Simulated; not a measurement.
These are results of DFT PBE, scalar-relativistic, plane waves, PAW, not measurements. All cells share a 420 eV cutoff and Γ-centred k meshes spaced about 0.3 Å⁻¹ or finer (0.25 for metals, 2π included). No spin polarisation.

Relaxed structures of YC2, with energies over the first row. Coordination counts C atoms around Y (those within 1.25 times the shortest such distance or 1.15 times the sum of covalent radii, 1.27 where that leaves under three; a plus sign parts nearer from farther groups).

```json
{"#": "1", "form": "C2/m", "sites": "Y 4i; C 4i, 4i", "V (Å³/atom)": "14.4", "coordination": "Y 9", "ΔE (meV/atom)": "0"}
{"#": "2", "form": "P6_3/mmc", "sites": "Y 2d; C 4f", "V (Å³/atom)": "16.7", "coordination": "Y 8", "ΔE (meV/atom)": "72"}
```

A further structure, relaxed alike:

```
Y C
1.0
    -1.83889    1.83889    3.09618
     1.83889   -1.83889    3.09618
     1.83889    1.83889   -3.09618
Y C
1 2
Direct
  0.00000 0.00000 0.00000
  0.60499 0.60499 0.00000
  0.39500 0.39500 0.00000
```

Q: Place it among the others.

A: It is the lowest, 36 meV/atom below row 1, with space group I4/mmm (No. 139) and 14.0 Å³/atom; it is of the CaC2 type. Counting C atoms around Y, this cell has Y 2+8 and row 1 has Y 9. This cell and row 1 both hold C–C pairs. Around Y lie 2 C at 2.45 Å and 8 C at 2.68 Å; around C lie 1 C at 1.30 Å, 1 Y at 2.45 Å and 4 Y at 2.68 Å.

Trial moments fell under 0.15 μB along the way in I4/mmm, C2/m and P6_3/mmc; another start might hold them. With atoms moved at random, the further cell came back. Row 1 and row 2 had no clear such test and can be saddle points. The further cell has the structure into which a cell as deposited in COD relaxes. Some types were kept out of the candidates beforehand, so the set may lack a known form.

Wall-clock times, where recorded: PBE single point (6 runs, 3 to 6 atoms), 3.9 to 24 s each on one thread; PBE cell relaxation (5 runs, 3 to 6 atoms), 31 s to 1.8 min each on one thread; PBE phonon run, 31 min on 3 threads. They ran on Intel Xeon Platinum 8488C (Sapphire Rapids). Launch command of the longest: `dft run input.yaml --threads 3 --pin off --max-ram 7680MiB --backend cpu --events-out ev --progress --plain --runs-dir out`. This isn't a like-for-like benchmark. The hosts were shared, and the program was a development build.
